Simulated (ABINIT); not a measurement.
# Mo2C (P-3m1) in ABINIT: reference runs

Reference runs on Mo2C: the cell as given.

Everything below comes from runs of ABINIT 10.8.3 (patched build). Logs are shortened: lines on timing, memory, paths and dates and some standing lists are left out, and cuts for length are marked. The log counts tension as positive stress, the text compression.

## 1. Starting point

Symmetry: P-3m1, No. 164, trigonal system. Conventional cell: a = 3.056 Å, b = 3.056 Å, c = 4.639 Å, α = 90.00°, β = 90.00°, γ = 120.00°. Mo (site symmetry 3m) is surrounded by 3 C at 2.11 Å. Around C (site symmetry -3m) lie 6 Mo at 2.11 Å.

The cell comes from a database or a generator and needn't be the stable form of this composition.

## 2. Single point, PBEsol

Input file run.abi:

```
# Pseudopotentials
pp_dirpath "./"
pseudos "Mo.upf, C.upf"

# Structure
acell 5.7750969593 5.7750969592 8.7663579505
rprim
     1.0000000000     0.0000000000     0.0000000000
    -0.5000000000     0.8660254038     0.0000000000
     0.0000000000     0.0000000000     1.0000000000
ntypat 2
znucl 42 6
natom 3
typat 1 1 2
xcart
     2.8875484799     1.6671268918     6.5767984884
    -0.0000000003     3.3342537842     2.1895594621
     0.0000000000     0.0000000000     4.3831789752

# Plane-wave basis
ecut 41.0

# k points
kptopt 1
ngkpt 10 10 6
nshiftk 1
shiftk 0.0 0.0 0.0

# Exchange and correlation
ixc -116133

# Bands and occupations
nband 20
occopt 3
tsmear 0.05 eV

# SCF cycle
nstep 100
tolvrs 1.0e-10

# Output
iomode 3
prtwf 0
prteig 0
prtebands 0
enunit 1
prtden 1
prtvha 1
prtvclmb 1
prtpot 1
prtelf 1
```

Potentials or basis: PseudoDojo NC SR PBEsol v0.4.1 standard.

Run with:

```console
> abinit run.abi > log 2>&1
```

run.abo:

```text
.Version 10.8.3 of ABINIT
 Symmetries : space group P-3 m 1 (#164); Bravais hP (primitive hexag.)
================================================================================
 Values of the parameters that define the memory need of the present run
     intxc =       0    ionmov =       0      iscf =       7    lmnmax =       6
     lnmax =       6     mgfft =      54  mpssoang =       3    mqgrid =    3001
     natom =       3  nloc_mem =       1    nspden =       1   nspinor =       1
    nsppol =       1      nsym =      12    n1xccc =    2501    ntypat =       2
    occopt =       3   xclevel =       2
       mpw =        3204          nfft =       69984          nkpt =          72
================================================================================
================================================================================

--------------------------------------------------------------------------------
------------- Echo of variables that govern the present computation ------------
--------------------------------------------------------------------------------
 -outvars: echo values of preprocessed input variables --------
            acell      5.7750969593E+00  5.7750969592E+00  8.7663579505E+00 Bohr
              amu      9.59400000E+01  1.20110000E+01
             ecut      4.10000000E+01 Hartree
           enunit           1
                       outvar_i_n : Printing only first  50 k-points.
              ixc     -116133
                       outvar_i_n : Printing only first  50 k-points.
         kptrlatt       10    0    0      0   10    0      0    0    6
          kptrlen      5.25981477E+01
            natom           3
            nband          20
            ngfft          36      36      54
             nkpt          72
            nstep         100
             nsym          12
           ntypat           2
                       prtocc : prtvol=0, do not print more k-points.
           occopt           3
        prtebands           0
           prteig           0
           prtelf           1
           prtpot           1
         prtvclmb           1
           prtvha           1
            prtwf           0
            rprim      1.0000000000E+00  0.0000000000E+00  0.0000000000E+00
                      -5.0000000000E-01  8.6602540380E-01  0.0000000000E+00
                       0.0000000000E+00  0.0000000000E+00  1.0000000000E+00
          spgroup         164
           tolvrs      1.00000000E-10
           tsmear      1.83746611E-03 Hartree
            typat      1  1  2
                       outvars : Printing only first  50 k-points.
           xangst      1.5280248498E+00  8.8220555834E-01  3.4802918784E+00
                       1.7639224430E-11  1.7644111167E+00  1.1586649684E+00
                       0.0000000000E+00  0.0000000000E+00  2.3194784234E+00
            xcart      2.8875484797E+00  1.6671268920E+00  6.5767984883E+00
                       3.3333303245E-11  3.3342537841E+00  2.1895594621E+00
                       0.0000000000E+00  0.0000000000E+00  4.3831789752E+00
             xred      6.6666666667E-01  3.3333333333E-01  7.5023157000E-01
                       3.3333333333E-01  6.6666666667E-01  2.4976842999E-01
                       0.0000000000E+00  0.0000000000E+00  4.9999999999E-01
            znucl       42.00000    6.00000

================================================================================

 chkinp: Checking input parameters for consistency.

================================================================================
== DATASET  1 ==================================================================

--- !DatasetInfo
iteration_state: {dtset: 1, }
dimensions: {natom: 3, nkpt: 72, mband: 20, nsppol: 1, nspinor: 1, nspden: 1, mpw: 3204, }
cutoff_energies: {ecut:  41.0, pawecutdg:  -1.0, }
electrons: {nelect:   3.20000000E+01, charge:   0.00000000E+00, occopt:   3.00000000E+00, tsmear:   1.83746611E-03, }
meta: {optdriver: 0, ionmov: 0, optcell: 0, iscf: 7, paral_kgb: 0, }
...

 Real(R)+Recip(G) space primitive vectors, cartesian coordinates (Bohr,Bohr^-1):
 R(1)=  5.7750970  0.0000000  0.0000000  G(1)=  0.1731573  0.0999724  0.0000000
 R(2)= -2.8875485  5.0013807  0.0000000  G(2)=  0.0000000  0.1999448  0.0000000
 R(3)=  0.0000000  0.0000000  8.7663580  G(3)=  0.0000000  0.0000000  0.1140725
 Unit cell volume ucvol=  2.5320273E+02 bohr^3
 Angles (23,13,12)=  9.00000000E+01  9.00000000E+01  1.20000000E+02 degrees

 getcut: wavevector=  0.0000  0.0000  0.0000  ngfft=  36  36  54
         ecut(hartree)=     41.000   => boxcut(ratio)=   2.13706

--- Pseudopotential description ------------------------------------------------
- pspini: atom type   1  psp file is ./Mo.upf
12 -116133 2 -1 1640                          pspcod,pspxc,lmax,lloc,mmax
     nproj     2     2     2

- pspini: atom type   2  psp file is ./C.upf
12 -116133 1 -1 1248                          pspcod,pspxc,lmax,lloc,mmax
     nproj     2     2     0

   1.15996378E+03                                ecore*ucvol(ha*bohr**3)
--------------------------------------------------------------------------------

================================================================================

--- !BeginCycle
iteration_state: {dtset: 1, }
solver: {iscf: 7, nstep: 100, nline: 4, wfoptalg: 0, }
tolerances: {tolvrs: 1.00E-10, }
...

     iter   Etot(hartree)      deltaE(h)  residm     vres2
 ETOT  1  -146.09138723942    -1.461E+02 1.602E-01 2.719E+03
 ETOT  2  -145.99337382431     9.801E-02 5.451E-01 4.417E+03
 ETOT  3  -146.56894647656    -5.756E-01 6.469E-02 4.094E+00
 ETOT  4  -146.57093188238    -1.985E-03 1.552E-01 4.721E-01
 ETOT  5  -146.57100045451    -6.857E-05 1.279E-02 5.702E-01
 ETOT  6  -146.57108725709    -8.680E-05 3.475E-03 7.909E-03
 ETOT  7  -146.57108837437    -1.117E-06 9.649E-04 8.219E-05
 ETOT  8  -146.57108839622    -2.185E-08 1.412E-03 8.946E-05
 ETOT  9  -146.57108840968    -1.345E-08 7.157E-04 2.886E-07
 ETOT 10  -146.57108840980    -1.232E-10 1.186E-03 2.680E-07
 ETOT 11  -146.57108840984    -3.905E-11 4.550E-04 7.537E-09
 ETOT 12  -146.57108840984    -1.307E-12 7.008E-04 1.168E-10
 ETOT 13  -146.57108840984    -1.251E-12 2.379E-04 9.465E-12

 At SCF step   13       vres2   =  9.47E-12 < tolvrs=  1.00E-10 =>converged.

 Compute ELF
--------------------------------------------------------------------------------

 Compute kinetic energy density

 Compute gradient of the electron density
 Electron Localization Function (ELF) [min:0;max:1]
)     Maximum=    8.3950E-01  at reduced coord.    0.5833    0.4444    0.7963
)     Minimum=    1.2173E-06  at reduced coord.    0.0000    0.0000    0.5000
   Integrated=    9.6556E+01

--------------------------------------------------------------------------------
 End of ELF section

 Cartesian components of stress tensor (hartree/bohr^3)
  sigma(1 1)=  2.04546162E-04  sigma(3 2)=  0.00000000E+00
  sigma(2 2)=  2.04546161E-04  sigma(3 1)=  0.00000000E+00
  sigma(3 3)=  1.34777156E-04  sigma(2 1)= -1.82925045E-13

--- !ResultsGS
iteration_state: {dtset: 1, }
comment   : Summary of ground state results
lattice_vectors:
- [  5.7750970,   0.0000000,   0.0000000, ]
- [ -2.8875485,   5.0013807,   0.0000000, ]
- [  0.0000000,   0.0000000,   8.7663580, ]
lattice_lengths: [   5.77510,    5.77510,    8.76636, ]
lattice_angles: [ 90.000,  90.000, 120.000, ] # degrees, (23, 13, 12)
lattice_volume:   2.5320273E+02
convergence: {deltae: -1.251E-12, res2:  9.465E-12, residm:  2.379E-04, diffor: null, }
etotal    :  -1.46571088E+02
entropy   :   0.00000000E+00
fermie    :   5.89362772E-01
cartesian_stress_tensor: # hartree/bohr^3
- [  2.04546162E-04,  -1.82925045E-13,   0.00000000E+00, ]
- [ -1.82925045E-13,   2.04546161E-04,   0.00000000E+00, ]
- [  0.00000000E+00,   0.00000000E+00,   1.34777156E-04, ]
pressure_GPa:  -5.3337E+00
xred      :
- [  6.6667E-01,   3.3333E-01,   7.5023E-01, Mo]
- [  3.3333E-01,   6.6667E-01,   2.4977E-01, Mo]
- [  0.0000E+00,   0.0000E+00,   5.0000E-01,  C]
cartesian_forces: # hartree/bohr
- [ -0.00000000E+00,  -1.79460126E-29,  -1.58895692E-03, ]
- [ -0.00000000E+00,   3.58920253E-29,   1.58895692E-03, ]
- [ -0.00000000E+00,  -1.79460126E-29,  -0.00000000E+00, ]
force_length_stats: {min:   1.79460126E-29, max:   1.58895692E-03, mean:   1.05930461E-03, }
...

 Integrated electronic density in atomic spheres:
 ------------------------------------------------
 Atom  Sphere_radius  Integrated_density
    1        2.00000         10.52916207
    2        2.00000         10.52916207
    3        2.00000          4.17573371
================================================================================

 ----iterations are completed or convergence reached----

 Mean square residual over all n,k,spin=   53.080E-08; max=  23.794E-05
 reduced coordinates (array xred) for    3 atoms
       0.666666666667      0.333333333333      0.750231569996
       0.333333333333      0.666666666667      0.249768429993
       0.000000000000      0.000000000000      0.499999999994
 rms dE/dt=  6.5664E-03; max dE/dt=  1.3929E-02; dE/dt below (all hartree)
    1       0.000000000000      0.000000000000      0.013929365085
    2       0.000000000000     -0.000000000000     -0.013929365085
    3       0.000000000000      0.000000000000      0.000000000000

 cartesian coordinates (angstrom) at end:
    1      1.52802484978057     0.88220555834474     3.48029187837505
    2      0.00000000001764     1.76441111668947     1.15866496844784
    3      0.00000000000000     0.00000000000000     2.31947842341144

 cartesian forces (hartree/bohr) at end:
    1     -0.00000000000000    -0.00000000000000    -0.00158895691503
    2     -0.00000000000000     0.00000000000000     0.00158895691503
    3     -0.00000000000000    -0.00000000000000    -0.00000000000000
 frms,max,avg= 7.4904147E-04 1.5889569E-03   0.000E+00  0.000E+00  0.000E+00 h/b

 cartesian forces (eV/Angstrom) at end:
    1     -0.00000000000000    -0.00000000000000    -0.08170744975724
    2     -0.00000000000000     0.00000000000000     0.08170744975724
    3     -0.00000000000000    -0.00000000000000    -0.00000000000000
 frms,max,avg= 3.8517261E-02 8.1707450E-02   0.000E+00  0.000E+00  0.000E+00 e/A
 length scales=  5.775096959300  5.775096959200  8.766357950500 bohr
              =  3.056049699544  3.056049699491  4.638956846876 angstroms
 Fermi (or HOMO) energy (eV) =  16.03738   Average Vxc (eV)= -13.59880
 Eigenvalues (   eV  ) for nkpt=  72  k points:
 kpt#   1, nband= 20, wtk=  0.00167, kpt=  0.0000  0.0000  0.0000 (reduced coord)
 -45.43957  -45.27341  -20.03119  -19.30938  -19.30938  -19.16049  -19.16049  -19.00935
   3.00786    8.79887   11.03219   11.03219   13.56797   14.76673   14.80380   14.80380
  15.00153   15.00153   16.60618   16.60618
 prteigrs : prtvol=0 or 1, do not print more k-points.

--- !EnergyTerms
iteration_state     : {dtset: 1, }
comment             : Components of total free energy in Hartree
kinetic             :  4.84410974039698E+01
hartree             :  1.98711089232373E+01
xc                  : -2.26180740184011E+01
Ewald energy        : -1.23705848314947E+02
psp_core            :  4.58116610280111E+00
local_psp           : -9.01048953131146E+01
non_local_psp       :  1.69649437084445E+01
internal            : -1.46570501508010E+02
'-kT*entropy'       : -5.86901832006932E-04
total_energy        : -1.46571088409842E+02
total_energy_eV     : -3.98840249921403E+03
band_energy         : -8.63230492496586E+00
...

 Cartesian components of stress tensor (hartree/bohr^3)
  sigma(1 1)=  2.04546162E-04  sigma(3 2)=  0.00000000E+00
  sigma(2 2)=  2.04546161E-04  sigma(3 1)=  0.00000000E+00
  sigma(3 3)=  1.34777156E-04  sigma(2 1)= -1.82925045E-13

-Cartesian components of stress tensor (GPa)         [Pressure= -5.3337E+00 GPa]
- sigma(1 1)=  6.01795584E+00  sigma(3 2)=  0.00000000E+00
- sigma(2 2)=  6.01795584E+00  sigma(3 1)=  0.00000000E+00
- sigma(3 3)=  3.96528084E+00  sigma(2 1)= -5.38184062E-09

== END DATASET(S) ==============================================================
================================================================================

 -outvars: echo values of variables after computation  --------
            acell      5.7750969593E+00  5.7750969592E+00  8.7663579505E+00 Bohr
           etotal     -1.4657108841E+02
            fcart     -0.0000000000E+00 -1.7946012628E-29 -1.5889569150E-03
                      -0.0000000000E+00  3.5892025257E-29  1.5889569150E-03
                      -0.0000000000E+00 -1.7946012628E-29 -0.0000000000E+00
            rprim      1.0000000000E+00  0.0000000000E+00  0.0000000000E+00
                      -5.0000000000E-01  8.6602540380E-01  0.0000000000E+00
                       0.0000000000E+00  0.0000000000E+00  1.0000000000E+00
           strten      2.0454616151E-04  2.0454616148E-04  1.3477715647E-04
                       0.0000000000E+00  0.0000000000E+00 -1.8292504452E-13
           xangst      1.5280248498E+00  8.8220555834E-01  3.4802918784E+00
                       1.7639224430E-11  1.7644111167E+00  1.1586649684E+00
                       0.0000000000E+00  0.0000000000E+00  2.3194784234E+00
             xred      6.6666666667E-01  3.3333333333E-01  7.5023157000E-01
                       3.3333333333E-01  6.6666666667E-01  2.4976842999E-01
                       0.0000000000E+00  0.0000000000E+00  4.9999999999E-01
 Calculation completed.
```

Run time: 2.7 min. Hardware: 1 thread of Arm Neoverse V2, shared host; peak memory 0.14 GiB.

Results:

```
Free energy                                           : -3988.4025 eV
Pressure                                              : -5.3 GPa
Largest force                                         : 0.082 eV/Å
Band gap on the k mesh                                : none (metal or under the smearing width)
Valence electrons inside the program's atomic spheres : Mo 10.53; C 4.18
```

Forces on the atoms (eV/Å):
```
Mo   0.000  0.000 -0.082
Mo   0.000  0.000  0.082
C    0.000  0.000  0.000
```

## 3. Equation of state, PBEsol

Input file run.abi:

```
# Datasets: one volume each
ndtset 7
getwfk -1
scalecart1 3*0.9795861087
scalecart2 3*0.9864848297
scalecart3 3*0.9932883884
scalecart4 3*1.0000000000
scalecart5 3*1.0066227096
scalecart6 3*1.0131594038
scalecart7 3*1.0196128224

# Pseudopotentials
pp_dirpath "./"
pseudos "Mo.upf, C.upf"

# Structure
acell 3*1.0 Angstrom
rprim
     3.0560497016     0.0000000000     0.0000000000
    -1.5280248508     2.6466166768     0.0000000000
     0.0000000000     0.0000000000     4.6389568500
ntypat 2
znucl 42 6
natom 3
typat 1 1 2
xred
     0.6666666667     0.3333333333     0.7502315700
     0.3333333333     0.6666666667     0.2497684300
     0.0000000000     0.0000000000     0.5000000000

# Plane-wave basis
ecut 41.0

# k points
kptopt 1
ngkpt 10 10 6
nshiftk 1
shiftk 0.0 0.0 0.0

# Exchange and correlation
ixc -116133

# Bands and occupations
nband 20
occopt 3
tsmear 0.00183747

# SCF cycle
nstep 100
tolvrs 1.0e-10

# Output
iomode 3
prtwf 1
prtden 0
prteig 0
prtebands 0
```

Potentials or basis: PseudoDojo NC SR PBEsol v0.4.1 standard.

Run with:

```console
> abinit run.abi > log 2>&1
```

run.abo:

```text
.Version 10.8.3 of ABINIT
 DATASET    1 : space group P-3 m 1 (#164); Bravais hP (primitive hexag.)
================================================================================
 Values of the parameters that define the memory need for DATASET  1.
     intxc =       0    ionmov =       0      iscf =       7    lmnmax =       6
     lnmax =       6     mgfft =      50  mpssoang =       3    mqgrid =    3001
     natom =       3  nloc_mem =       1    nspden =       1   nspinor =       1
    nsppol =       1      nsym =      12    n1xccc =    2501    ntypat =       2
    occopt =       3   xclevel =       2
       mpw =        3006          nfft =       64800          nkpt =          72
================================================================================
================================================================================
[... 61 lines left out ...]
 DATASET    7 : space group P-3 m 1 (#164); Bravais hP (primitive hexag.)
================================================================================
 Values of the parameters that define the memory need for DATASET  7.
     intxc =       0    ionmov =       0      iscf =       7    lmnmax =       6
     lnmax =       6     mgfft =      54  mpssoang =       3    mqgrid =    3001
     natom =       3  nloc_mem =       1    nspden =       1   nspinor =       1
    nsppol =       1      nsym =      12    n1xccc =    2501    ntypat =       2
    occopt =       3   xclevel =       2
       mpw =        3404          nfft =       69984          nkpt =          72
================================================================================
================================================================================
[... 1267 lines left out ...]
           etotal4    -1.4657108841E+02
           etotal5    -1.4656968664E+02
           etotal6    -1.4656736761E+02
           etotal7    -1.4656422600E+02
            fcart1     1.5865581070E-29  5.4959985009E-29  1.1975561357E-02
                      -7.9327905348E-30 -6.8699981261E-29 -1.1975561357E-02
                      -7.9327905348E-30  1.3739996252E-29 -0.0000000000E+00
            fcart2    -5.5141202622E-29 -7.7315485574E-29  7.0887074052E-03
                       6.3018517282E-29  1.0005533427E-28 -7.0887074052E-03
                      -7.8773146603E-30 -2.2739848698E-29 -0.0000000000E+00
            fcart3    -3.1293435026E-29 -9.0336365681E-30  2.5779087243E-03
                       3.9116793783E-29  3.1617727989E-29 -2.5779087243E-03
                      -7.8233587565E-30 -2.2584091420E-29 -0.0000000000E+00
            fcart4    -2.3312554233E-29  4.0378528387E-29 -1.5890585759E-03
[... 52 lines left out ...]
           xangst3     1.5177693415E+00  8.7628453787E-01  3.4569335134E+00
                      -2.9117063827E-16  1.7525690757E+00  1.1508884600E+00
                       0.0000000000E+00  0.0000000000E+00  2.3039109867E+00
           xangst4     1.5280248508E+00  8.8220555893E-01  3.4802918807E+00
                       4.7739505958E-17  1.7644111179E+00  1.1586649693E+00
                       0.0000000000E+00  0.0000000000E+00  2.3194784250E+00
           xangst5     1.5381445156E+00  8.8804815016E-01  3.5033408432E+00
                       1.0445038561E-17  1.7760963003E+00  1.1663384709E+00
                       0.0000000000E+00  0.0000000000E+00  2.3348396570E+00
           xangst6     1.5481327468E+00  8.9381485812E-01  3.5260904469E+00
                       1.2293232599E-17  1.7876297162E+00  1.1739123095E+00
                       0.0000000000E+00  0.0000000000E+00  2.3500013782E+00
           xangst7     1.5579937308E+00  8.9950809988E-01  3.5485502273E+00
                       1.4117881179E-17  1.7990161998E+00  1.1813896595E+00
                       0.0000000000E+00  0.0000000000E+00  2.3649699434E+00
             xred      6.6666666667E-01  3.3333333333E-01  7.5023157000E-01
                       3.3333333333E-01  6.6666666667E-01  2.4976843000E-01
                       0.0000000000E+00  0.0000000000E+00  5.0000000000E-01
 Calculation completed.
```

It took 15 min on 1 thread of Arm Neoverse V2, shared host; peak memory 0.18 GiB.

What came out:

* Equilibrium volume: 12.29 Å³/atom
* Bulk modulus at fixed shape and positions: 320 GPa
* Pressure derivative of the bulk modulus: 4.3

Energy against volume, from the lowest point:
```
volume (Å³/atom)  energy (meV/atom)
          11.757              25.28
          12.007               6.89
          12.257               0.00
          12.507               3.44
          12.757              16.16
          13.007              37.19
          13.257              65.69
```

Caveat: pressures at fixed basis lie under the slope of the energies; the cell was scaled at fixed shape and fractional positions, which overstates the stiffness of a crystal with free parameters, most of all of layers and chains.
